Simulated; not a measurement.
# NaSr4B3N6: from the start to rest

The start is NaSr4B3N6, a database structure at a slightly changed volume. Where does it settle when we relax cell and atoms, and what is it like there?

Computed, not measured: unnamed code, DFT, r2SCAN, no spin polarisation, plane waves, PAW.

## Step 1: Geometry

Symmetry: Im-3m, No. 229, cubic system. Conventional cell: a = 7.541 Å, b = 7.541 Å, c = 7.541 Å, α = 90.00°, β = 90.00°, γ = 90.00°. B (site symmetry 4/mmm) has 2 N at 1.32 Å as nearest neighbours. N (site symmetry 4mm) has 1 B at 1.32 Å as nearest neighbours. Na (site symmetry m-3m) is surrounded by 6 N at 2.45 Å. Sr (site symmetry -3m) has 6 N at 2.73 Å as nearest neighbours.

Symmetry-reduced, conventional setting; the input below types the cell that was run:

```cif
data_structure
_symmetry_space_group_name_H-M 'Im-3m'
_symmetry_Int_Tables_number 229
_cell_length_a 7.5408
_cell_length_b 7.5408
_cell_length_c 7.5408
_cell_angle_alpha 90.000
_cell_angle_beta 90.000
_cell_angle_gamma 90.000
_cell_volume 428.80
loop_
_atom_site_label
_atom_site_type_symbol
_atom_site_symmetry_multiplicity
_atom_site_Wyckoff_symbol
_atom_site_fract_x
_atom_site_fract_y
_atom_site_fract_z
_atom_site_occupancy
B1 B 6 b 0.50000 0.00000 0.00000 1
N1 N 12 e 0.32500 0.00000 0.00000 1
Na1 Na 2 a 0.00000 0.00000 0.00000 1
Sr1 Sr 8 c 0.25000 0.25000 0.25000 1
```

It starts from an earlier solution of the starting cell (checkpoint.read).

## Step 2: The walk to rest

input.yaml reads:

```yaml
crystal:
  lattice:
    - [-3.77041195, 3.77041195, 3.77041195]
    - [3.77041195, -3.77041195, 3.77041195]
    - [3.77041195, 3.77041195, -3.77041195]
  atoms:
    - { symbol: B, position: [0.0, 0.5, 0.5] }
    - { symbol: B, position: [0.5, 0.0, 0.5] }
    - { symbol: B, position: [0.5, 0.5, 0.0] }
    - { symbol: "N", position: [0.0, 0.325, 0.325] }
    - { symbol: "N", position: [0.325, 0.0, 0.325] }
    - { symbol: "N", position: [0.0, 0.675, 0.675] }
    - { symbol: "N", position: [0.675, 0.0, 0.675] }
    - { symbol: "N", position: [0.325, 0.325, 0.0] }
    - { symbol: "N", position: [0.675, 0.675, 0.0] }
    - { symbol: Na, position: [0.0, 0.0, 0.0] }
    - { symbol: Sr, position: [0.5, 0.5, 0.5] }
    - { symbol: Sr, position: [0.5, 0.0, 0.0] }
    - { symbol: Sr, position: [0.0, 0.0, 0.5] }
    - { symbol: Sr, position: [0.0, 0.5, 0.0] }
  symmetry: { tolerance: 0.0003 }
kpoints:
  mp_grid: { grid: [6, 6, 6], shift: [0, 0, 0] }
magnetization:
  spin_polarized: false
scf:
  occupations: { method: fermi_dirac, width: 0.0115 }
  lower_state_search: "off"
hamiltonian:
  pseudopotentials: { kind: paw }
  xc: r2scan
basis:
  ecutwfc: 500
  fft_grid_basis: typed
relax:
  max_steps: 60
  cell: { p_target: 0.0 }
output:
  forces: true
  stress: true
  eigenvalues: true
  bader: true
  populations: true
  elf: true
  write_potential: true
  volumetric_format: npy
  dos:
    e_range: [-12, 8]
    de: 0.05
    projected: { site_lists: { B: [B], "N": ["N"], Na: [Na], Sr: [Sr] } }
  write_density: true
checkpoint:
  read: saved_state
```

Launch:

```bash
$ dft run input.yaml --threads 2 --pin off --max-ram 2560MiB --backend cpu --events-out ev --progress --plain --runs-dir out
```

Log, cut to the lines that bear on the results:

```text
Warning: RAYON_NUM_THREADS=2 ignored (pool sized by the plan → 2); use --threads N
[...]
Pseudopotentials: kind: paw
Pseudopotential: B, paw, valence charge 3, recommended cutoff 500 eV (meta_gga), B.paw
Pseudopotential: N, paw, valence charge 5, recommended cutoff 500 eV (meta_gga), N.paw
Pseudopotential: Na, paw, valence charge 9, recommended cutoff 500 eV (meta_gga), Na.paw
Pseudopotential: Sr, paw, valence charge 10, recommended cutoff 500 eV (meta_gga), Sr.paw
Functional definition: r2SCAN
[...]
Crystal: 14 atoms, lattice volume = 214.401 Å³
Basis set: ecut = 500 eV, 5425 PW (Γ), exchange–correlation on 192×192×192 points (64 copies of the dense FFT grid, shifted against one another)
Bands: 58, of which v1, the nominal top of the filled ones, is band 44 counted from 1 (43 counted from 0)
Symmetry: 48 space group operations
Space group: Im-3m (ITA 229), of the structure as read, at distance tolerance 1.8e-3 Å
k-points: 16 of 216
[...]
SCF iter   1: F=-18505.139758 eV  HF=-18505.138031 eV  |F-HF|=1.73e-3  |Δ(HF+E_count)|=         —  Δρ=6.11e-4  dr2=4.02e-4  dr2_τ=5.28e-4  ethr=6.23e-7  ⟨swp⟩=7.3  Hψ=8757  notcnv=0
[...]
relax step   1: F+E_penalty+E_count = -18505.13978677 eV  Δ(F+E_penalty+E_count) = +0.000e0 eV  max|allowed force component| = 1.272e0 eV/Å  Δτ_max = 0.0000 Å  P = +1.666 GPa  Ω = 214.401 Å³  (5 SCF iters, dr2 threshold 1.00e-7 eV, accepted)
[...]
relax step   2: F+E_penalty+E_count = -18505.20716566 eV  Δ(F+E_penalty+E_count) = -6.738e-2 eV  max|allowed force component| = 2.224e-1 eV/Å  Δτ_max = 0.0210 Å  P = +1.268 GPa  Ω = 211.476 Å³  energy of the carried Pulay correction = +5.768e-4 eV  (6 SCF iters, dr2 threshold 1.40e-6 eV, accepted)
[...]
relax step   3: F+E_penalty+E_count = -18505.21602406 eV  Δ(F+E_penalty+E_count) = -8.858e-3 eV  max|allowed force component| = 1.787e-2 eV/Å  Δτ_max = 0.0004 Å  P = -0.202 GPa  Ω = 214.444 Å³  energy of the carried Pulay correction = -8.386e-6 eV  (5 SCF iters, dr2 threshold 1.40e-6 eV, accepted)
[...]
SCF iter   5: F=-18505.216398 eV  HF=-18505.216398 eV  |F-HF|=3.97e-9  |Δ(HF+E_count)|=   5.66e-8  Δρ=2.67e-6  dr2=1.45e-8  dr2_τ=1.25e-9  ethr=1.16e-10  ⟨swp⟩=13.5  Hψ=7305  notcnv=0
[...]
```

## Step 3: The log goes on

The log, continued:

```text
relax step   4: F+E_penalty+E_count = -18505.21639807 eV  Δ(F+E_penalty+E_count) = -3.740e-4 eV  max|allowed force component| = 3.929e-4 eV/Å  Δτ_max = 0.0004 Å  P = -0.004 GPa  Ω = 213.974 Å³  energy of the carried Pulay correction = +8.367e-5 eV  (5 SCF iters, dr2 threshold 1.02e-7 eV, accepted)
Initial wavefunctions: pseudopotential atomic-orbital guess (no wavefunctions were taken with the density)
iter 1 solved again at ethr=5.11e-7 eV; its pass at ethr=3.10e-3 eV (dr2=4.50e-4 eV) is discarded
SCF iter   1: F=-18505.216538 eV  HF=-18505.216538 eV  |F-HF|=9.02e-9  |Δ(HF+E_count)|=         —  Δρ=4.45e-6  dr2=2.04e-8  dr2_τ=1.17e-8  ethr=5.11e-7  ⟨swp⟩=7.1  Hψ=8769  notcnv=0  defer=1
eigensolver tolerance schedule: the retry pair's looser diagonalisation over-reported the residual by 22031.80 of it (diagonalisation noise at an unbounded share of the residual, at the tolerance the schedule requests for it); recorded, not acted on — ethr = c·dr2/N_el stays at c = 1.0e-1
preconditioner: auto → Resta (q_TF=auto, 2.353 Å⁻¹)  ε∞=3.1  [insulator: Δε(μ)=2.484 eV  Ē_g=14.737 eV  σ=0.011 eV  W_gap=1.00  n_scr=42 (ndim 8)  ℏωp=21.5 eV  f_vac=0.000  D(μ)=0.00/eV (n_scr^D=0)  ε∞_Penn≈3.1]
SCF iter   2: F=-18505.216321 eV  HF=-18505.216321 eV  |F-HF|=4.54e-9  |Δ(HF+E_count)|=   2.17e-4  Δρ=2.39e-6  dr2=5.82e-9  dr2_τ=1.81e-9  ethr=2.32e-11  ⟨swp⟩=4.1  Hψ=2543  notcnv=0
SCF iter   3: F=-18505.216321 eV  HF=-18505.216321 eV  |F-HF|=5.71e-10  |Δ(HF+E_count)|=   4.33e-9  Δρ=9.10e-7  dr2=1.59e-9  dr2_τ=1.57e-10  ethr=6.61e-12  ⟨swp⟩=2.0  Hψ=1133  notcnv=0
SCF iter   4: F=-18505.216321 eV  HF=-18505.216321 eV  |F-HF|=7.28e-12  |Δ(HF+E_count)|=  9.02e-10  Δρ=2.92e-7  dr2=1.00e-10  dr2_τ=6.21e-11  ethr=1.00e-12  ⟨swp⟩=10.3  Hψ=6484  notcnv=0
SCF 5 converged in 4 iterations: F = -18505.216321 eV  dr2 = 1.00e-10
relax step   5: F+E_penalty+E_count = -18505.21632089 eV  Δ(F+E_penalty+E_count) = +7.718e-5 eV  max|allowed force component| = 4.000e-4 eV/Å  Δτ_max = 0.0000 Å  P = -0.004 GPa  Ω = 213.974 Å³  stress off target by 4.32e-3 GPa  SCF on the basis re-selected at this cell (its energy is not comparable with the rows above)  (4 SCF iters)
basis re-selected at this cell: Δ(F+E_penalty+E_count) = +7.718e-5 eV, ΔP = -0.001 GPa vs the last step (what re-selecting the basis moved, of the pressure what is left beyond the Pulay correction that the steps carried, after the strain that the cell walked since its last selection, with what the two solves' SCF thresholds leave and, on support functions, any second-order correction that the steps lacked; it is no measure of the basis error at this ecutwfc). This SCF's stress stands 4.32e-3 GPa from its target on what of the cell is left free (relax.cell.stress_tol is 5.00e-2 GPa) and its largest allowed force component is 4.00e-4 eV/Å (relax.f_tol is 1.00e-2 eV/Å): within both
SCF converged after 4 iterations
Free energy (F): -18505.216321 eV
Harris-Foulkes:  -18505.216321 eV  (|F-HF|=7.28e-12)
Internal energy: -18505.216321 eV  (E = F + TS)
E sigma→0 (E₀):  -18505.216321 eV
Fermi energy:    8.098812 eV
--- Per-component energies (eV) ---
  E_band       = -569.683333
  E_kinetic    = 2039.613258
  E_local      = -5164.257705  (includes V_loc(G=0)·N_el)
  E_nonlocal   = 1231.824999
  E_hartree    = 1496.270450
  E_xc         = -1147.255227
  E_vxc        = -1404.715958  (∫ρ·V_xc dr)
  E_paw        = -12143.537345  (= ΣΔE_a)
  E_vpaw       = -344.607699  (= ΣTr[D̂ρ^β])
  E_aug_tail   = 0.000092  (compensation charges beyond the density's cutoff)
  E_vtau       = 79.919039  (kinetic-family band-sum trace: ∫τ·v_τ [+ j·A + Jᵃ·Aᵃ] dr)
  E_ewald      = -4817.031716
  E_core_change = -0.843127  (= ΣΔE_core)
  E_smearing   = -0.000000  (= −TS)
  E_closure    = -0.000000  (closes the sum)
  Σ components = -18505.216321   (vs F -18505.216321, Δ=0.00e0)
--- Forces (eV/Å), atoms counted from 1 ---
  atom   1  B      0.00000000    -0.00000000    -0.00000000
  atom   2  B      0.00000000    -0.00000000     0.00000000
  atom   3  B      0.00000000     0.00000000     0.00000000
  atom   4  N     -0.00039998    -0.00000000     0.00000000
  atom   5  N      0.00000000    -0.00039998    -0.00000000
  atom   6  N      0.00039998     0.00000000    -0.00000000
  atom   7  N     -0.00000000     0.00039998    -0.00000000
  atom   8  N      0.00000000     0.00000000    -0.00039998
  atom   9  N     -0.00000000    -0.00000000     0.00039998
  atom  10  Na     0.00000000    -0.00000000    -0.00000000
  atom  11  Sr     0.00000000     0.00000000    -0.00000000
  atom  12  Sr     0.00000000    -0.00000000    -0.00000000
  atom  13  Sr     0.00000000    -0.00000000    -0.00000000
  atom  14  Sr     0.00000000     0.00000000     0.00000000
  max |Σ_I F_I| component: 2.31e-17 eV/Å
--- Stress (GPa, compression-positive) ---
       -0.004319       0.000000       0.000000
        0.000000      -0.004319       0.000000
        0.000000       0.000000      -0.004319
  P = ⅓ Tr σ = -0.0043 GPa (-0.043 kbar)
--- Band table (eV; the first three rows and the last of 16) ---
  k-point 0: bands = ["-45.3083", "-27.9983", "-27.9423", "-27.9423", "-27.9423", "-15.7662", "-15.7662", "-15.7662", "-9.9895", "-9.9895", "-9.9895", "-9.6932", "-9.6932", "-9.6932", "-9.2896", "-9.2896", "-9.2896", "-9.2545", "-9.2545", "-9.0983", "-8.3173", "-8.1082", "-8.1082", "-6.8657", "-6.8657", "-6.8657", "1.7322", "3.0795", "3.0795", "3.7818", "3.7818", "3.7818", "4.0499", "4.0499", "4.0499", "4.6546", "4.6546", "4.6546", "5.1278", "5.1278", "5.1278", "6.0154", "6.0154", "6.0154", "9.3346", "10.3452", "10.3452", "12.4050", "12.4050", "12.4050", "13.2426", "13.2426", "13.2426", "13.7908", "13.8583", "13.8583", "14.0831", "14.0831"]
  k-point 1: bands = ["-45.3083", "-27.9945", "-27.9460", "-27.9425", "-27.9424", "-15.7661", "-15.7657", "-15.7653", "-9.9780", "-9.9735", "-9.9280", "-9.7483", "-9.7044", "-9.6632", "-9.4297", "-9.3358", "-9.2830", "-9.2812", "-9.2709", "-9.1217", "-8.1547", "-8.0116", "-7.9970", "-6.9323", "-6.9209", "-6.9195", "1.8490", "3.0356", "3.0363", "3.6267", "3.6549", "3.7982", "3.9909", "3.9977", "4.0935", "4.3129", "4.4924", "4.5568", "5.2985", "5.4192", "5.4267", "6.0391", "6.0639", "6.1309", "9.6813", "10.4512", "10.5585", "12.1006", "12.3099", "12.5222", "12.5855", "12.9679", "12.9890", "13.3544", "13.6324", "13.9721", "14.0612", "14.3281"]
  k-point 2: bands = ["-45.3083", "-27.9841", "-27.9561", "-27.9428", "-27.9426", "-15.7661", "-15.7647", "-15.7634", "-9.9414", "-9.9371", "-9.8473", "-9.7719", "-9.7176", "-9.6557", "-9.5817", "-9.4273", "-9.3615", "-9.3345", "-9.2579", "-9.1754", "-7.8757", "-7.7955", "-7.7780", "-7.0660", "-7.0642", "-7.0585", "2.1632", "2.9166", "2.9619", "3.3775", "3.3844", "3.7347", "3.8299", "3.9161", "4.0007", "4.1704", "4.3045", "4.3754", "5.5839", "5.8149", "5.9024", "6.0777", "6.1481", "6.3535", "10.4040", "10.6643", "11.1286", "11.4670", "11.8514", "12.0475", "12.5713", "12.6552", "12.8174", "13.3168", "13.4874", "13.6339", "14.0851", "14.8343"]
  k-point 15: bands = ["-45.3083", "-27.9696", "-27.9696", "-27.9696", "-27.9168", "-15.7623", "-15.7623", "-15.7623", "-10.2348", "-10.2348", "-10.2036", "-9.5948", "-9.5948", "-9.5948", "-9.3129", "-9.3129", "-9.3129", "-9.1808", "-9.1808", "-9.1808", "-7.5123", "-7.5123", "-7.5123", "-7.3925", "-7.3925", "-7.2977", "2.4721", "2.7515", "2.7515", "2.7515", "3.2003", "3.2003", "3.8477", "3.8477", "3.8477", "3.9250", "3.9250", "3.9250", "6.3623", "6.3623", "6.3623", "6.8504", "6.8504", "6.8504", "10.6744", "10.6744", "10.6744", "11.3004", "11.3004", "11.3004", "12.0206", "12.0206", "14.1450", "14.1450", "14.1450", "14.8586", "14.8586", "14.8586"]
--- Relaxed structure (4 steps of the walk, 4 accepted, 1 SCFs on fresh bases) ---
  F+E_penalty+E_count = -18505.21632089 eV   max|allowed force component| = 4.000e-4 eV/Å   (the final SCF, on the basis selected at the relaxed cell)
  cell:  # Å, volume = 213.9741 Å³
    - [-3.7679090414189296, 3.7679090414189296, 3.7679090414189296]
    - [3.7679090414189296, -3.7679090414189296, 3.7679090414189296]
    - [3.7679090414189296, 3.7679090414189296, -3.7679090414189296]
  atoms:
    - { symbol: B, position: [1.2683245423048082e-19, 0.5, 0.5] }
    - { symbol: B, position: [0.5, 2.2747683086680993e-19, 0.5] }
    - { symbol: B, position: [0.5, 0.5, 1.6431734961033644e-19] }
    - { symbol: N, position: [1.2683245423048113e-19, 0.32221726511723053, 0.32221726511723053] }
    - { symbol: N, position: [0.32221726511723053, 2.274768308668087e-19, 0.32221726511723053] }
    - { symbol: N, position: [1.268324542304806e-19, 0.6777827348827696, 0.6777827348827696] }
    - { symbol: N, position: [0.6777827348827696, 2.2747683086681224e-19, 0.6777827348827696] }
    - { symbol: N, position: [0.32221726511723053, 0.32221726511723053, 1.6431734961033617e-19] }
    - { symbol: N, position: [0.6777827348827696, 0.6777827348827696, 1.6431734961033641e-19] }
    - { symbol: Na, position: [1.2683245423047993e-19, 2.2747683086681065e-19, 1.6431734961033738e-19] }
    - { symbol: Sr, position: [0.5, 0.5, 0.5] }
    - { symbol: Sr, position: [0.5, 0.0, 0.0] }
    - { symbol: Sr, position: [0.0, 0.0, 0.5] }
    - { symbol: Sr, position: [0.0, 0.5, 0.0] }
--- Löwdin populations: 14 sites ---
  site symbol       q [e]
     0      B      3.0887
     1      B      3.0887
     2      B      3.0887
     3      N      6.0600
     4      N      6.0600
     5      N      6.0600
     6      N      6.0600
     7      N      6.0600
     8      N      6.0600
     9     Na      8.3525
    10     Sr      8.2414
    11     Sr      8.2414
    12     Sr      8.2414
    13     Sr      8.2414
  spilling = 0.011999 (of n_electrons = 88.000000)
--- Bader charges: 14 sites ---
  site symbol  charge [e]  shift [e]
     0      B      2.0870     0.0003
     1      B      2.0870     0.0003
     2      B      2.0870     0.0003
     3      N     -2.2196     0.0003
     4      N     -2.2196     0.0003
     5      N     -2.2196     0.0003
     6      N     -2.2196     0.0003
     7      N     -2.2196     0.0003
     8      N     -2.2196     0.0003
     9     Na      0.8539     0.0007
    10     Sr      1.5507     0.0000
    11     Sr      1.5507     0.0000
    12     Sr      1.5507     0.0000
    13     Sr      1.5507     0.0000
  estimated error of the sums over rays = 5.8e-4 e
```

Wall time 1.7 min (2 threads of Arm Neoverse V2, shared host); peak memory 1.1 GiB.

The steps of the relaxation:

```tsv
step	energy from step 1 (eV/cell)	largest force component (eV/Å)	pressure (GPa)	volume (Å³)
1	0.0000	1.2717	1.67	214.40
2	-0.0674	0.2224	1.27	211.48
3	-0.0762	0.0179	-0.20	214.44
4	-0.0766	0.0004	0.00	213.97
5	-0.0765	0.0004	0.00	213.97
```

Step 1 is the start. Step 5 repeats the geometry before on a plane-wave basis chosen anew for that cell, so the energy can jump there without any move; the table keeps such jumps.

| input's cell | before | after | change |
| --- | --- | --- | --- |
| a (Å) | 6.531 | 6.526 | -0.1 % |
| b (Å) | 6.531 | 6.526 | -0.1 % |
| c (Å) | 6.531 | 6.526 | -0.1 % |
| volume (Å³/atom) | 15.31 | 15.28 | -0.2 % |

The largest move, 0.02 Å, apart from the change of the cell, is shared by several atoms, N6 among them.

## Step 4: States by energy

States per cell by energy window, from dos.tsv and pdos.tsv (tetrahedra; eV from the Fermi level):

```tsv
from	to	total	B p	N p	Sr s
-5.5	-5.0	4.38	0.30	2.87	0.10
-5.0	-4.5	4.93	1.48	2.80	0.30
-4.5	-4.0	7.23	1.65	4.87	0.12
-4.0	-3.5	5.52	1.16	3.90	0.02
-3.5	-3.0	0.02	0.01	0.01	0.00
-3.0	-2.5	0.50	0.01	0.42	0.04
-2.5	-2.0	3.94	0.04	3.50	0.16
-2.0	-1.5	7.18	0.04	6.61	0.07
-1.5	-1.0	0.39	0.00	0.36	0.00
-1.0	-0.5	0.00	0.00	0.00	0.00
-0.5	0.0	0.00	0.00	0.00	0.00
0.0	0.5	0.00	0.00	0.00	0.00
0.5	1.0	0.00	0.00	0.00	0.00
1.0	1.5	0.01	0.00	0.00	0.01
1.5	2.0	0.17	0.00	0.01	0.10
2.0	2.5	0.68	0.02	0.06	0.20
2.5	3.0	3.58	0.44	0.46	0.43
3.0	3.5	3.75	0.57	0.60	0.31
```

On the mesh the valence top lies at -1.25 eV and the conduction bottom at 1.24 eV on this scale.

## Step 5: How the electrons are shared

By element, from the tables in the log (a charge is positive for electrons lost): Löwdin charges also hold the electrons that the projection spills.

```tsv
element	atoms	Bader charge (e)	Bader volume (Å³)	Löwdin charge (e)
B	3	+2.09	3.7	-0.09
N	6	-2.22	20.7	-1.06
Na	1	+0.85	7.3	+0.65
Sr	4	+1.55	17.9	+1.76
```

Löwdin charges rest on a small set of atomic orbitals that misses 1.2 % of the electrons, so they need not add up to the cell's charge and can differ from Bader's even in sign.

## Step 6: Fields in real space

Maps in the plane spanned by a and c at height 0.000 along b (axes of the input's cell), one cell: a runs left to right (20 points from zero), c bottom to top (20 points), 109° apart. These are the smooth PAW fields, not the true ones near the nuclei.

Valence density. Ten steps from '0' (0.03 e/Å³) to '9' (20.80 e/Å³), finer at the low end (step k begins (100^(k/10) - 1)/99 of the way up):
```
86100013555541000148
41000012455420000024
00000001232111111001
00000000111112332100
00000000000134553100
01100000001246653100
23210000012356642101
55421000113455431124
55531001123443211145
35521012331332101255
55411123443211001355
54211345543110001245
21012466532100000123
00013566421000000011
00013554310000000000
00012332111110000000
01001111112321000000
44200000245542100001
88410001455553100016
98400002553552000048
```

ELF. Ten even steps from '0' (0.00) to '9' (0.87):
```
57300029964994000065
63000018999950130046
00000005898303885000
00000001320159999500
00000000001699899830
12100000026883289810
89851000258981399304
99983002457998895059
46992025521699861399
04980168710178610894
49931689961255202996
99505988997542003899
84039931898520001589
10189823886200000012
00389989961000000000
00059999510231000000
00005883038985000000
66400310599998100003
55600004994699200037
15600018940498100065
```

Atoms within 0.2 Å of the plane, in fractions of a and c: B at (0.50, 0.50), N at (0.32, 0.32), N at (0.68, 0.68), Na at (0.00, 0.00), Sr at (0.50, 0.00), Sr at (0.00, 0.50).

Scans along the contacts give these minima of the density:

```tsv
contact	length (Å)	minimum at (fraction)	density (e/Å³)	ELF
B1–N4	1.340	none clear	–	–
Na10–N4	2.428	0.45	0.134	0.04
Sr11–N4	2.719	0.50	0.184	0.08
```

```
fraction  B1–N4  Na10–N4  Sr11–N4
     0.2  0.845     5.36     2.61
     0.3   1.32    0.618     1.27
     0.4   1.74    0.153     0.39
     0.5   2.15    0.169    0.184
     0.6   2.69    0.385    0.281
     0.7   3.32    0.994    0.699
     0.8   3.68     2.45     1.91
```

(Smooth valence density in e/Å³ at fractions of each contact.)

## Step 7: What came out

```
                                      quantity                                                                         value
                                         moves                                                                             3
                                 energy gained                                                                  5.5 meV/atom
                                  largest move                                                                    0.02 Å (N)
          space group (0.01 Å), before / after                                                                 Im-3m / Im-3m
                                          cell  a = 6.526 Å, b = 6.526 Å, c = 6.526 Å, α = 109.47°, β = 109.47°, γ = 109.47°
                                        volume                                                        15.28 Å³/atom (-0.2 %)
                           pressure at the end                                                                      0.00 GPa
formation energy (elements from separate runs)                                                                 -1.26 eV/atom
                                    gap (mesh)                                                             2.48 eV, indirect
                              least direct gap                                                                       3.32 eV
                                 Bader charges                                        B +2.09, N -2.22, Na +0.85, Sr +1.55 e
```

**Reading.** The volume shrank by 0.2 %, and the largest move of an atom is 0.02 Å apart from the change of the cell; the energy fell by 5.5 meV per atom. The run held to 48 symmetry operations, so a lower structure without them is not ruled out. There is a gap of 2.48 eV, with the least direct gap at 3.32 eV; within 0.7 eV of the edges the states project mainly on N p (92 %) below and Sr s (61 %) and N s (17 %) above. A semilocal functional usually gives too small a gap. Against the elements' reference phases (alpha-rhombohedral (B12), N2 molecule, Na bcc, Sr fcc; separate runs with the same functional) the formation energy is -1.26 eV per atom, a bound cell by that test. At the density minimum between Na and N (2.43 Å) the ELF is 0.04 and the density 0.13 e/Å³, a closed-shell (ionic or weak) contact.
